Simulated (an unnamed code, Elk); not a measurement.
Zr: Fourier components of the all-electron density

```
Zr
1.0
     0.00000    2.25500    2.25500
     2.25500    0.00000    2.25500
     2.25500    2.25500    0.00000
Zr
1
Direct
  0.00000 0.00000 0.00000
```

The conventional cell has a = 4.510 Å, b = 4.510 Å, c = 4.510 Å, α = 90.00°, β = 90.00°, γ = 90.00°. Around Zr (atom 1) lie 12 Zr at 3.19 Å.

The cell is COD entry 1534901, as deposited and not checked against the literature; nothing was relaxed.

All numbers below come from Elk 11.2.3 with local patches, DFT, PBE, all-electron APW+lo, Dirac cores, scalar-relativistic bands.

Settings: a Γ-centred 11×11×11 k mesh, Fermi–Dirac smearing of 0.0544 eV, R·Kmax = 8 on the mean sphere radius, lmax = 10, no spin polarisation; the unnamed code's LAPW agrees with Elk's plain run of this crystal in finding no gap (where the two part, Elk's levels and gaps are left out).

|F| is in electrons for the cell listed above (1 atom), for atoms at rest (no thermal factor, no anomalous dispersion); h k l refer to that cell's reciprocal vectors, one member of each set of equal d and |F|.

Question: List the first reflections with d and |F|.

Answer: 
| h k l | count | d (Å) | sin θ/λ (1/Å) | F modulus (e) |
| --- | --- | --- | --- | --- |
| 1 0 0 | 8 | 2.6038 | 0.192 | 31.62 |
| 0 1 1 | 6 | 2.2550 | 0.222 | 30.27 |
| 1 -1 0 | 12 | 1.5945 | 0.314 | 26.64 |
| 1 -1 1 | 24 | 1.3598 | 0.368 | 24.67 |
| 0 0 2 | 8 | 1.3019 | 0.384 | 24.16 |
| 2 2 0 | 6 | 1.1275 | 0.443 | 22.32 |
| 2 -1 0 | 24 | 1.0347 | 0.483 | 21.32 |
| 1 2 -1 | 24 | 1.0085 | 0.496 | 20.99 |
| 3 1 0 | 24 | 0.9206 | 0.543 | 19.89 |
| 1 -2 -2 | 24 | 0.8679 | 0.576 | 19.15 |
| 3 3 3 | 8 | 0.8679 | 0.576 | 19.18 |
| 2 0 -2 | 12 | 0.7973 | 0.627 | 18.14 |

Question: What is F(000)?

Answer: The number of electrons in the cell, 40.

Wall-clock: unnamed code, 7.2 s, on one thread (processor not recorded). The unnamed code was a development build.
